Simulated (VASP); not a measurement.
Wanted: the native input for a VASP 6.6.1 run.

- Task: single point
- Functional: PBE
- Potentials or basis: VASP PAW PBE potentials, release 64 (Al, As)
- Cutoff: 520 eV
- k mesh: 16 × 16 × 16
- Occupations: gaussian, width 0.15 eV
- Spin: no spin polarisation
- Dipole correction: no
- Further INCAR settings: ALGO = Fast; EDIFF = 1e-06; NBANDS = 11

The structure of AlAs lies in POSCAR:

```
AlAs
1.0
    0.0000000000      2.6484560000      2.5160332000
    2.6484560000      0.0000000000      2.5160332000
    2.6484560000      2.6484560000      0.0000000000
Al As
1 1
Direct
    0.5000000000      0.5000000000      0.5000000000
    0.0000000000      0.0000000000      0.0000000000
```

Measurements of this composition are mostly on another form, of space group No. 216.

The cell isn't the ideal one: strain +0.000 along x and y, -0.050 along z, atoms carried along.

One way to write it, as run:

INCAR

```
  ALGO = Fast
  EDIFF = 1E-6
  ENCUT = 520
  GGA = PE
  ISIF = 2
  ISMEAR = 0
  LASPH = T
  LCHARG = T
  LELF = T
  LREAL = F
  LVHAR = T
  LWAVE = F
  NBANDS = 11
  NELM = 100
  PREC = Accurate
  SIGMA = 0.15
```

KPOINTS

```
k-points
0
Gamma
  16 16 16
```

Potentials or basis: VASP PAW PBE potentials, release 64 (Al, As).

Command:

```console
$ cat potpaw_PBE.64/Al/POTCAR potpaw_PBE.64/As/POTCAR > POTCAR
$ mpirun -np 1 vasp_std > vasp.out
```

Results of the run:

```json
{
  "Pressure": "5.8 GPa",
  "Band gap on the k mesh": "none (metal or under the smearing width)"
}
```

Wall time 66 s on 1 thread of AMD EPYC 9R45 (Zen 5), with other jobs on the host, peak memory 0.23 GiB.
